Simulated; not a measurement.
# Point defect: Se on a Te site in Te₂W

Level of theory: DFT PBE+D3(BJ), scalar-relativistic, plane waves, PAW. Settings: 420 eV cutoff, 3×3×2 k-mesh, shifted by half a step, Gaussian smearing of 0.01 eV, collinear spin in charge +1, -1 alone.

Host crystal, relaxed:

```yaml
crystal:
  lattice:
    - [3.49990, 0.00000, 0.00000]
    - [-1.74995, 3.03100, 0.00000]
    - [0.00000, 0.00000, 13.74281]
  atoms:
    - { symbol: Te, position: [0.33333, 0.66667, 0.88284] }
    - { symbol: Te, position: [0.66667, 0.33333, 0.11716] }
    - { symbol: Te, position: [0.66667, 0.33333, 0.38284] }
    - { symbol: Te, position: [0.33333, 0.66667, 0.61716] }
    - { symbol: W, position: [0.33333, 0.66667, 0.25000] }
    - { symbol: W, position: [0.66667, 0.33333, 0.75000] }
```

Supercell of 24 atoms, rows in host cell vectors: 2 0 0; -2 -2 0; 0 0 -1. Atoms relax at the host's cell from a start displaced at random by 0.05 Å near the defect, so other minima may exist. The cell is small, so energies carry finite-size errors of tenths of an eV. The host's Kohn–Sham gap is 0.69 eV. Atoms are taken from and returned to the elements' standard states. Charged cells are corrected for image charges with the computed static dielectric tensor (mean 17.6) and aligned with the host's potential at far atoms (alignment terms reach 0.29 eV; the program doubts the alignment in some charges, where it is up to 0.29 eV). No band-filling term is added, and the Fermi level counts from the host's valence band top.

Spin-orbit coupling is left out, which matters for the bands and energies of heavy elements. Starting moments were lost in some runs.

Defect: Se on a Te site set at (0.333, 0.667, 0.883) of the host cell. Before relaxation its nearest neighbours are 3 W at 2.72 Å.

| charge | E_f at the valence band top (eV) | over the neutral state (eV) | moment (μB) | largest move (Å) | atoms near the site |
| --- | --- | --- | --- | --- | --- |
| +1 | -0.46 | 0.16 | 0.08 | 0.17 | 3 W at 2.55 Å |
| 0 | -0.62 | 0.00 | 0.00 | 0.18 | 3 W at 2.55 Å |
| -1 | 0.20 | 0.82 | 0.11 | 0.31 | 2 W at 2.54 Å, 1 W at 2.55 Å |

Among the charges computed the stable one is 0 at the valence band top and stays so across the gap. In charge +1, -1 the extra carrier would gain by moving to a band edge of the host, so it isn't bound in the gap. In charge +1, -1 the cell has partly filled bands: a level of the defect may be part filled, the carrier may sit in the host's bands, or levels may cross between the k points, so transitions that involve it are doubtful. Without the alignment that the program doubts, the level (0/-1) would lie at 0.64 eV, inside the gap, so these runs don't decide whether the defect changes charge there. Fractional moments come from partly filled bands of the small cell.

Wall times with 24 atoms in the input, where recorded: PBE+D3(BJ) single point, 5.5 s on 4 threads of AMD EPYC 7R43 (Zen 3); PBE+D3(BJ) relaxation (3 runs), 4.7 to 45 min each on 4 threads of Arm Neoverse V1. Launch command: `dft run input.yaml --threads 4 --pin off --max-ram 10240MiB --backend cpu --events-out ev --progress --plain --runs-dir out`. This isn't a like-for-like benchmark. The machines were shared, so the times are rough. The program was a development build.
